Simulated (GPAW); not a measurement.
Te2Au:

```xyz
3
Lattice="3.5974 -2.2073 0.0000 3.5974 2.2073 0.0000 -0.0034 0.0000 5.0703" Properties=species:S:1:pos:R:3 pbc="T T T"
Au    0.0000    0.0000    0.0000
Te    2.2326    0.0000    3.6084
Te    4.9587    0.0000    1.4619
```

Base run:

* Program: GPAW 26.7.0
* Functional: PBEsol
* Potentials or basis: PAW data sets generated in the run's folder for this functional
* Cutoff: 450 eV
* Basis: pw
* k mesh: 6 × 6 × 4
* Occupations: fermi-dirac, width 0.05 eV
* Spin: no spin polarisation

Its results: band gap on the k mesh none (metal or under the smearing width); pressure -2.8 GPa; largest force 0.231 eV/Å.

**Question.** The run is repeated on the same cell with these changes: functional from PBEsol to LDA; potentials or basis from PAW data sets generated in the run's folder for this functional to the program's PAW data sets (release 1.2.1) made for this functional. What comes out?

**Answer.** Band gap on the k mesh none (metal or under the smearing width); pressure -4.5 GPa; largest force 0.134 eV/Å.

Caveats: with these Cu and Au data sets, volumes or pressures lay over 1.5 % or 2 GPa off other programs in two to four cells of ten; the cutoff is short for stress and forces, so pressures can be off by a GPa or more.

Not every run made on this cell is shown here.

Wall-clock times with 3 atoms in the input: LDA single point, 17 s; PBEsol single point, 20 s. They ran on one thread of Intel Xeon 6975P-C (Granite Rapids). Each time covers all that its run computed. The hosts were shared with other jobs.
